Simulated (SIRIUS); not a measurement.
# LuH2 (Fm-3m) in SIRIUS: reference runs

How does LuH2 come out in PBE? The cell is run as given and disturbed.

Everything below comes from runs of SIRIUS 7.12.0. Logs are shortened: lines on timing, memory, paths and dates and some standing lists are left out, and cuts for length are marked. The log counts tension as positive stress, the text compression.

**1. The structure**

Symmetry: Fm-3m, No. 225, cubic system. The conventional cell has a = 5.033 Å, b = 5.033 Å, c = 5.033 Å, α = 90.00°, β = 90.00°, γ = 90.00°. Around Lu (site symmetry m-3m) lie 8 H at 2.18 Å. H (site symmetry -43m) is surrounded by 4 Lu at 2.18 Å.

**2. Single point, PBE**

Input file sirius.json:

```json
{
  "control": {
    "processing_unit": "cpu",
    "std_evp_solver_name": "lapack",
    "gen_evp_solver_name": "lapack",
    "verbosity": 2,
    "print_forces": true,
    "ortho_rf": true,
    "use_second_variation": true,
    "rmt_max": 3.0,
    "num_bands_to_print": 22,
    "save_wf": true
  },
  "parameters": {
    "electronic_structure_method": "full_potential_lapwlo",
    "xc_functionals": ["XC_GGA_X_PBE", "XC_GGA_C_PBE"],
    "core_relativity": "dirac",
    "valence_relativity": "iora",
    "num_fv_states": 22,
    "smearing": "fermi_dirac",
    "smearing_width": 0.0018374661,
    "pw_cutoff": 20,
    "gk_cutoff": 3.51,
    "lmax_apw": 11,
    "lmax_rho": 8,
    "lmax_pot": 8,
    "num_mag_dims": 0,
    "auto_rmt": 0,
    "ngridk": [9, 9, 9],
    "shiftk": [0, 0, 0],
    "num_dft_iter": 80,
    "energy_tol": 1e-07,
    "density_tol": 1e-05,
    "use_symmetry": true
  },
  "settings": {"tol_ne": 1e-10},
  "iterative_solver": {"type": "exact"},
  "mixer": {"type": "anderson", "beta": 0.5, "max_history": 8},
  "unit_cell": {
    "lattice_vectors": [[0.0, 4.7554957926, 4.7554957926], [4.7554957926, 0.0, 4.7554957926], [4.7554957926, 4.7554957926, 0.0]],
    "atom_types": ["H", "Lu"],
    "atom_files": {"H": "H.json", "Lu": "Lu.json"},
    "atoms": {"H": [[0.75, 0.75, 0.75], [0.25, 0.25, 0.25]], "Lu": [[0.0, 0.0, 0.0]]}
  }
}
```

Input file H.json:

```json
{
  "name": "hydrogen",
  "symbol": "H",
  "number": 1,
  "mass": 1.00794,
  "rmin": 1e-06,
  "rmt": 1.14,
  "nrmt": 800,
  "rinf": 15.07,
  "core": "",
  "valence": [
    {"basis": [{"enu": 0.04, "dme": 0, "n": 0, "auto": 0}, {"enu": 0.04, "dme": 1, "n": 0, "auto": 0}]},
    {"l": 0, "n": 1, "basis": [{"enu": 0.14, "dme": 0, "n": 0, "auto": 0}]},
    {"l": 1, "n": 2, "basis": [{"enu": 0.14, "dme": 0, "n": 0, "auto": 0}]},
    {"l": 2, "n": 3, "basis": [{"enu": 0.14, "dme": 0, "n": 0, "auto": 0}]},
    {"l": 3, "n": 4, "basis": [{"enu": 0.14, "dme": 0, "n": 0, "auto": 0}]}
  ],
  "lo": [
    {"l": 0, "basis": [{"enu": 0.14, "dme": 0, "n": 0, "auto": 0}, {"enu": 0.14, "dme": 1, "n": 0, "auto": 0}]},
    {"l": 0, "basis": [{"enu": 0.14, "dme": 1, "n": 0, "auto": 0}, {"enu": 0.14, "dme": 2, "n": 0, "auto": 0}]},
    {"l": 0, "basis": [{"enu": 0.14, "dme": 0, "n": 0, "auto": 0}, {"enu": 9.3736, "dme": 0, "n": 0, "auto": 0}]},
    {"l": 1, "basis": [{"enu": 0.14, "dme": 0, "n": 0, "auto": 0}, {"enu": 0.14, "dme": 1, "n": 0, "auto": 0}]},
    {"l": 1, "basis": [{"enu": 0.14, "dme": 1, "n": 0, "auto": 0}, {"enu": 0.14, "dme": 2, "n": 0, "auto": 0}]},
    {
      "l": 1,
      "basis": [{"enu": 0.14, "dme": 0, "n": 0, "auto": 0}, {"enu": 10.7587, "dme": 0, "n": 0, "auto": 0}]
    },
    {"l": 2, "basis": [{"enu": 0.14, "dme": 0, "n": 0, "auto": 0}, {"enu": 0.14, "dme": 1, "n": 0, "auto": 0}]},
    {"l": 2, "basis": [{"enu": 0.14, "dme": 1, "n": 0, "auto": 0}, {"enu": 0.14, "dme": 2, "n": 0, "auto": 0}]},
    {"l": 3, "basis": [{"enu": 0.14, "dme": 0, "n": 0, "auto": 0}, {"enu": 0.14, "dme": 1, "n": 0, "auto": 0}]}
  ],
  "free_atom": [... radial grid and density of the free atom, the start of the SCF ...]
}
```

Input file Lu.json:

```json
{
  "name": "lutetium",
  "symbol": "Lu",
  "number": 71,
  "mass": 174.9668,
  "rmin": 1e-06,
  "rmt": 2.65,
  "nrmt": 800,
  "rinf": 19.67,
  "core": "1s2s2p3s3p3d4s4p4d",
  "valence": [
    {"basis": [{"enu": 0.04, "dme": 0, "n": 0, "auto": 0}, {"enu": 0.04, "dme": 1, "n": 0, "auto": 0}]},
    {"l": 0, "n": 1, "basis": [{"enu": 0.1376, "dme": 0, "n": 0, "auto": 0}]},
    {"l": 1, "n": 2, "basis": [{"enu": 0.14, "dme": 0, "n": 0, "auto": 0}]},
    {"l": 2, "n": 3, "basis": [{"enu": 0.14, "dme": 0, "n": 0, "auto": 0}]},
    {"l": 3, "n": 4, "basis": [{"enu": 0.042, "dme": 0, "n": 0, "auto": 0}]},
    {"l": 4, "n": 5, "basis": [{"enu": 0.14, "dme": 0, "n": 0, "auto": 0}]}
  ],
  "lo": [
    {
      "l": 0,
      "basis": [{"enu": 0.1376, "dme": 0, "n": 0, "auto": 0}, {"enu": 0.1376, "dme": 1, "n": 0, "auto": 0}]
    },
    {
      "l": 0,
      "basis": [{"enu": -2.027, "dme": 0, "n": 5, "auto": 1}, {"enu": -2.027, "dme": 1, "n": 5, "auto": 1}]
    },
    {
      "l": 0,
      "basis": [{"enu": -2.027, "dme": 1, "n": 5, "auto": 1}, {"enu": 0.1376, "dme": 0, "n": 0, "auto": 0}]
    },
    {
      "l": 0,
      "basis": [{"enu": 0.1376, "dme": 0, "n": 0, "auto": 0}, {"enu": 2.416, "dme": 0, "n": 0, "auto": 0}]
    },
    {"l": 1, "basis": [{"enu": 0.14, "dme": 0, "n": 0, "auto": 0}, {"enu": 0.14, "dme": 1, "n": 0, "auto": 0}]},
    {
      "l": 1,
      "basis": [{"enu": -0.9541, "dme": 0, "n": 5, "auto": 1}, {"enu": -0.9541, "dme": 1, "n": 5, "auto": 1}]
    },
    {
      "l": 1,
      "basis": [{"enu": -0.9541, "dme": 1, "n": 5, "auto": 1}, {"enu": 0.14, "dme": 0, "n": 0, "auto": 0}]
    },
    {"l": 1, "basis": [{"enu": 0.14, "dme": 0, "n": 0, "auto": 0}, {"enu": 2.7601, "dme": 0, "n": 0, "auto": 0}]},
    {"l": 2, "basis": [{"enu": 0.14, "dme": 0, "n": 0, "auto": 0}, {"enu": 0.14, "dme": 1, "n": 0, "auto": 0}]},
    {"l": 2, "basis": [{"enu": 0.14, "dme": 1, "n": 0, "auto": 0}, {"enu": 0.14, "dme": 2, "n": 0, "auto": 0}]},
    {"l": 2, "basis": [{"enu": 0.14, "dme": 0, "n": 0, "auto": 0}, {"enu": 2.3614, "dme": 0, "n": 0, "auto": 0}]},
    {"l": 3, "basis": [{"enu": 0.042, "dme": 0, "n": 0, "auto": 0}, {"enu": 0.042, "dme": 1, "n": 0, "auto": 0}]},
    {"l": 3, "basis": [{"enu": 0.042, "dme": 1, "n": 0, "auto": 0}, {"enu": 0.042, "dme": 2, "n": 0, "auto": 0}]},
    {
      "l": 3,
      "basis": [{"enu": 0.042, "dme": 0, "n": 0, "auto": 0}, {"enu": 2.5198, "dme": 0, "n": 0, "auto": 0}]
    },
    {"l": 4, "basis": [{"enu": 0.14, "dme": 0, "n": 0, "auto": 0}, {"enu": 0.14, "dme": 1, "n": 0, "auto": 0}]},
    {"l": 4, "basis": [{"enu": 0.14, "dme": 0, "n": 0, "auto": 0}, {"enu": 2.8741, "dme": 0, "n": 0, "auto": 0}]}
  ],
  "free_atom": [... radial grid and density of the free atom, the start of the SCF ...]
}
```

Input file sirius_start.json:

```json
{
  "control": {
    "processing_unit": "cpu",
    "std_evp_solver_name": "lapack",
    "gen_evp_solver_name": "lapack",
    "verbosity": 1,
    "print_forces": false,
    "ortho_rf": true,
    "use_second_variation": true,
    "rmt_max": 3.0,
    "num_bands_to_print": 22,
    "save_wf": false
  },
  "parameters": {
    "electronic_structure_method": "full_potential_lapwlo",
    "xc_functionals": ["XC_LDA_X", "XC_LDA_C_PW"],
    "core_relativity": "dirac",
    "valence_relativity": "iora",
    "num_fv_states": 22,
    "smearing": "fermi_dirac",
    "smearing_width": 0.0055123983,
    "pw_cutoff": 20,
    "gk_cutoff": 2.81,
    "lmax_apw": 11,
    "lmax_rho": 8,
    "lmax_pot": 8,
    "num_mag_dims": 0,
    "auto_rmt": 0,
    "ngridk": [4, 4, 4],
    "shiftk": [0, 0, 0],
    "num_dft_iter": 30,
    "energy_tol": 0.01,
    "density_tol": 0.05,
    "use_symmetry": true
  },
  "settings": {"tol_ne": 1e-10},
  "iterative_solver": {"type": "exact"},
  "mixer": {"type": "anderson", "beta": 0.5, "max_history": 8},
  "unit_cell": {
    "lattice_vectors": [[0.0, 4.7554957926, 4.7554957926], [4.7554957926, 0.0, 4.7554957926], [4.7554957926, 4.7554957926, 0.0]],
    "atom_types": ["H", "Lu"],
    "atom_files": {"H": "H.json", "Lu": "Lu.json"},
    "atoms": {"H": [[0.75, 0.75, 0.75], [0.25, 0.25, 0.25]], "Lu": [[0.0, 0.0, 0.0]]}
  }
}
```

Potentials or basis: all-electron FP-LAPW, apw+lo standard.

Command:

```sh
OMP_NUM_THREADS=1 sirius.scf --input=sirius_start.json --output=start.json
OMP_NUM_THREADS=1 sirius.scf --input=sirius.json --output=output.json --task=1
```

Output:

```text
[info] SIRIUS version : 7.12.0
[info] number of MPI ranks           : 1
[info] MPI grid                      : 1 1
[info] maximum number of OMP threads : 1
[fft] FFT context for density and potential
[fft] =====================================
[fft]   plane wave cutoff                     : 20
[fft]   grid size                             : 45 45 45   total : 91125
[fft]   grid limits                           : -22 22   -22 22   -22 22
[fft]   number of G-vectors within the cutoff : 29123
[fft]   number of G-shells                    : 795
[fft] FFT context for coarse grid
[fft] =====================================
[fft]   plane wave cutoff                     : 7.02
[fft]   grid size                             : 18 18 18   total : 5832
[fft]   grid limits                           : -8 9   -8 9   -8 9
[fft]   number of G-vectors within the cutoff : 1243
[fft]   number of G-shells                    : 53
[unit cell] lattice vectors
[unit cell]   a1 :       0.0000000000      4.7554957926      4.7554957926
[unit cell]   a2 :       4.7554957926      0.0000000000      4.7554957926
[unit cell]   a3 :       4.7554957926      4.7554957926      0.0000000000
[unit cell] reciprocal lattice vectors
[unit cell]   b1 :      -0.6606235797      0.6606235797      0.6606235797
[unit cell]   b2 :       0.6606235797     -0.6606235797      0.6606235797
[unit cell]   b3 :       0.6606235797      0.6606235797     -0.6606235797
[unit cell] unit cell volume :       215.08860406 [a.u.^3]
[unit cell] 1/sqrt(omega)    :         0.06818539
[unit cell] MT volume        :        90.36356891 (42.01%)
[unit cell] IT volume        :       124.72503516 (57.99%)
[unit cell] number of atom types : 2
[unit cell] type id : 0 symbol :  H mt_radius :   1.140000 num_atoms : 2
[unit cell] type id : 1 symbol : Lu mt_radius :   2.650000 num_atoms : 1
[unit cell] total number of atoms : 3
[unit cell] number of symmetry classes : 2
[unit cell] atom id  type id  class id             position                      vector_field
[unit cell] ------------------------------------------------------------------------------------------
[unit cell]      0        0        0      0.75000   0.75000   0.75000      0.00000   0.00000   0.00000
[unit cell]      1        0        0      0.25000   0.25000   0.25000      0.00000   0.00000   0.00000
[unit cell]      2        1        1      0.00000   0.00000   0.00000      0.00000   0.00000   0.00000
[unit cell] atom id         position (Cartesian, a.u.)
[unit cell] ---------------------------------------------
[unit cell]      0       7.133244    7.133244    7.133244
[unit cell]      1       2.377748    2.377748    2.377748
[unit cell]      2       0.000000    0.000000    0.000000
[unit cell] class id : 0 atom id : 0 1
[... 361 lines left out ...]
[generate_core_charge_density] atom class : 1
[generate_core_charge_density]   n,l,k : 1 0 1  energy :       -2320.90130290
[generate_core_charge_density]   n,l,k : 2 0 1  energy :        -394.48593559
[generate_core_charge_density]   n,l,k : 2 1 1  energy :        -376.46496683
[generate_core_charge_density]   n,l,k : 2 1 2  energy :        -335.39051479
[generate_core_charge_density]   n,l,k : 3 0 1  energy :         -89.07723888
[generate_core_charge_density]   n,l,k : 3 1 1  energy :         -81.11457201
[generate_core_charge_density]   n,l,k : 3 1 2  energy :         -72.35316069
[generate_core_charge_density]   n,l,k : 3 2 2  energy :         -58.85583455
[generate_core_charge_density]   n,l,k : 3 2 3  energy :         -56.94320125
[generate_core_charge_density]   n,l,k : 4 0 1  energy :         -17.40385775
[... 30 lines left out ...]
[find] valence_eval_sum               :      -6.75847166
[find] core_eval_sum                  :   -8910.03915776
[find] kinetic energy                 :   16255.85045003
[find] enuc                           :  -18147.06284165
[find] <rho|V^{XC}>                   :    -396.40416317
[find] <rho|E^{XC}>                   :    -303.05432718
[find] <mag|B^{XC}>                   :       0.00000000
[find] <rho|V^{H}>                    :  -24776.24391629
[find] smearing (-TS)                 :      -0.00024374
[find] SCF correction                 :       0.00000492
[find] Total energy                   :  -14582.38867202 (Ha),  -29164.77734404 (Ry)
[find] Free energy (E-TS)             :  -14582.38891577 (Ha),  -29164.77783153 (Ry)
[find] band gap (eV)                  :       0.00000000
[find] Efermi                         :       0.24659279
[find] iteration : 8, RMS (target) : 1.6836e-06 (1.0000e-05) , energy difference (target) : -1.2587e-08 (1.0000e-07)
[find] converged after 9 SCF iterations!
[find] Charges and magnetic moments
[find] --------------------------------------------------------------------------------
[find] atom      charge    core leakage
[find] --------------------------------------------------------------------------------
[find]    0    0.598915    0.000000e+00
[find]    1    0.598915    0.000000e+00
[find]    2   69.032950    1.932809e-06
[find] total core leakage    : 1.93280851e-06
[find] interstitial charge   : 2.769214
[find] total charge          : 72.999995
[find] Energy
[find] --------------------------------------------------------------------------------
[find] valence_eval_sum               :      -6.75847166
[find] core_eval_sum                  :   -8910.03915776
[find] kinetic energy                 :   16255.85045003
[find] enuc                           :  -18147.06284165
[find] <rho|V^{XC}>                   :    -396.40416317
[find] <rho|E^{XC}>                   :    -303.05432718
[find] <mag|B^{XC}>                   :       0.00000000
[find] <rho|V^{H}>                    :  -24776.24391629
[find] smearing (-TS)                 :      -0.00024374
[find] SCF correction                 :       0.00000492
[find] Total energy                   :  -14582.38867202 (Ha),  -29164.77734404 (Ry)
[find] Free energy (E-TS)             :  -14582.38891577 (Ha),  -29164.77783153 (Ry)
[find] band gap (eV)                  :       0.00000000
[find] Efermi                         :       0.24659279
[ground_state]
[ground_state] ==== total Forces in Ha/bohr =====
[ground_state] atom:    0, force:       0.0000000      0.0000000      0.0000000
[ground_state] atom:    1, force:      -0.0000000      0.0000000      0.0000000
[ground_state] atom:    2, force:       0.0000000      0.0000000      0.0000000
[ground_state] ==== contribution from density =====
[ground_state] atom:    0, force:       0.0000000      0.0000000      0.0000000
[ground_state] atom:    1, force:       0.0000000      0.0000000     -0.0000000
[ground_state] atom:    2, force:       0.0000000      0.0000000      0.0000000
[ground_state] ==== contribution from Hartree potential =====
[ground_state] atom:    0, force:       0.0000000      0.0000000      0.0000000
[ground_state] atom:    1, force:       0.0000000      0.0000000      0.0000000
[ground_state] atom:    2, force:       0.0000000      0.0000000      0.0000000
[ground_state] ==== contribution from IBS =====
[ground_state] atom:    0, force:       0.0000000      0.0000000      0.0000000
[ground_state] atom:    1, force:      -0.0000000      0.0000000      0.0000000
[ground_state] atom:    2, force:       0.0000000      0.0000000      0.0000000
```

Run time: 85 s. Hardware: 1 thread of Arm Neoverse V1, shared host; peak memory 0.48 GiB.

What came out:

```
Free energy                                       : -396807.0172 eV
Band gap on the k mesh                            : none (metal or under the smearing width)
All electrons inside the program's atomic spheres : Lu 69.03; H 0.60 (radii H 1.14, Lu 2.65 bohr)
```

Levels at points of the mesh, in eV from the Fermi level:
```csv
k point,band 11,band 12,band 13,band 14,band 15,band 16
"(0.00, 0.00, 0.00)",-4.91,-4.91,-0.64,1.42,1.42,1.42
```

Spin-orbit coupling is left out, which matters for the levels of Lu.

[end of part 1 of 2]
